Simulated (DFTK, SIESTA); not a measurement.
Given: the input of a run of DFTK 0.8.2 on NbB2. Atoms were shifted at random by some hundredths of an Å from the given cell, which wasn't relaxed again for these runs. 

The input run.jl:

```julia
using DFTK
using PseudoPotentialData
using Unitful, UnitfulAtomic
using LinearAlgebra, Printf
include("save.jl")
disable_threading()

# lattice vectors are the columns
lattice = austrip(1u"Å") * [         3.086         -1.543            0.0;
                      0.0   2.6725543961            0.0;
                      0.0            0.0          3.306]
symbols   = [:Nb, :B, :B]
positions = [[-0.001893, -0.005831, 0.010435],
             [0.660358, 0.330092, 0.494811],
             [0.340396, 0.655526, 0.518055]]
pseudopotentials = PseudoFamily("dojo.nc.sr.pbesol.v0_4_1.standard.upf")
elements = Dict(s => ElementPsp(s, pseudopotentials) for s in unique(symbols))
atoms    = [elements[s] for s in symbols]

build_model(lattice, positions; symmetries=true) =
    model_DFT(lattice, atoms, positions;
              functionals=PBEsol(),
              temperature=austrip(0.05u"eV"),
              smearing=Smearing.FermiDirac(),
              symmetries)
Ecut  = 41.0  # hartree
kgrid = [10, 10, 8]
tol   = 1e-6
to_GPa = ustrip(uconvert(u"GPa", 1u"hartree/bohr^3"))

model = build_model(lattice, positions)
basis = PlaneWaveBasis(model; Ecut, kgrid)
display(basis)
scfres = self_consistent_field(basis;
                               tol,
                               nbandsalg=AdaptiveBands(model; n_bands_converge=14))
display(scfres.energies)
@printf "Fermi level: %.6f eV\n" ustrip(auconvert(u"eV", something(scfres.εF, NaN)))
forces = compute_forces_cart(scfres)
println("Forces (eV/Å)")
for (s, f) in zip(symbols, forces)
    @printf "%-3s %12.6f %12.6f %12.6f\n" s ustrip.(auconvert.(u"eV/Å", f))...
end
stress = compute_stresses_cart(scfres)
println("Stress (GPa)")
display(round.(stress * to_GPa; digits=4))
println("Levels at the first k-point (eV): ", round.(ustrip.(auconvert.(u"eV", scfres.eigenvalues[1][1:scfres.n_bands_converge])); digits=4))
save_scf!(scfres; forces, stress)
```

Potentials or basis: dojo.nc.sr.pbesol.v0_4_1.standard.upf (PBEsol).

Command:

```sh
$ julia --threads=1 run.jl  # save.jl only writes the numbers to a file and isn't shown; printed stress counts tension as positive
```

Q: What does the same run look like in SIESTA 5.4.2? Potentials or basis there: files PseudoDojo sr-pbesol-0.4.1-standard, DZP (energy shift 0.003 Ry; two zetas on semicore shells).

A: As run (cutoffs and basis follow the program's own potentials, and thresholds, step limits or extra output files can differ):

The input NbB2.fdf:

```
SystemName                      NbB2
SystemLabel                     NbB2
NumberOfSpecies                 2
NumberOfAtoms                   3
%block ChemicalSpeciesLabel
  1  41 Nb
  2   5 B
%endblock ChemicalSpeciesLabel

LatticeConstant                 1.0 Ang
%block LatticeVectors
     3.0860000000     0.0000000000     0.0000000000
    -1.5430000000     2.6725543961     0.0000000000
     0.0000000000     0.0000000000     3.3060000000
%endblock LatticeVectors
AtomicCoordinatesFormat         Fractional
%block AtomicCoordinatesAndAtomicSpecies
    -0.0018930000    -0.0058310000     0.0104350000  1  Nb
     0.6603580000     0.3300920000     0.4948110000  2  B
     0.3403960000     0.6555260000     0.5180550000  2  B
%endblock AtomicCoordinatesAndAtomicSpecies

%block kgrid.MonkhorstPack
   10   0   0  0.0
    0  10   0  0.0
    0   0   8  0.0
%endblock kgrid.MonkhorstPack
XC.Functional                   GGA
XC.Authors                      PBEsol
PAO.BasisSize                   DZP
PAO.EnergyShift                 0.003 Ry
Mesh.Cutoff                     800 Ry
OccupationFunction              FD
ElectronicTemperature           0.05 eV
MaxSCFIterations                120
SCF.MustConverge                false
SCF.Mixer.Method                Pulay
SCF.Mixer.Weight                0.25
SCF.Mixer.History               8
SCF.DM.Tolerance                5.0e-05
SCF.H.Tolerance                 1.0e-03 eV
WriteForces                     true
Charge.Mulliken                 end
%block PAO.Basis
  Nb 5
  n=4 0 2
    3.366 0.000
  n=5 0 2
    9.113 0.000
  n=4 1 2
    3.905 0.000
  n=5 1 1
    9.113
  n=4 2 2
    7.312 0.000
%endblock PAO.Basis
```

Potentials or basis: PseudoDojo 0.4 standard (PBEsol files), converted to PSML, two zetas on semicore shells, DZP (energy shift 0.003 Ry; two zetas on semicore shells).

Command:

```sh
$ siesta NbB2.fdf > NbB2.out 2>&1
```

Both were run:

|  | DFTK | SIESTA |
| --- | --- | --- |
| Pressure | 1.5 GPa | 3.3 GPa |
| Largest force | 0.942 eV/Å | 0.983 eV/Å |

Pressure is positive in compression.

Wall-clock with 3 atoms in the input: PBEsol single point in SIESTA, 2.6 min, on one thread of AMD EPYC 9R45 (Zen 5). Time covers all that its run computed. The hosts were shared with other jobs.
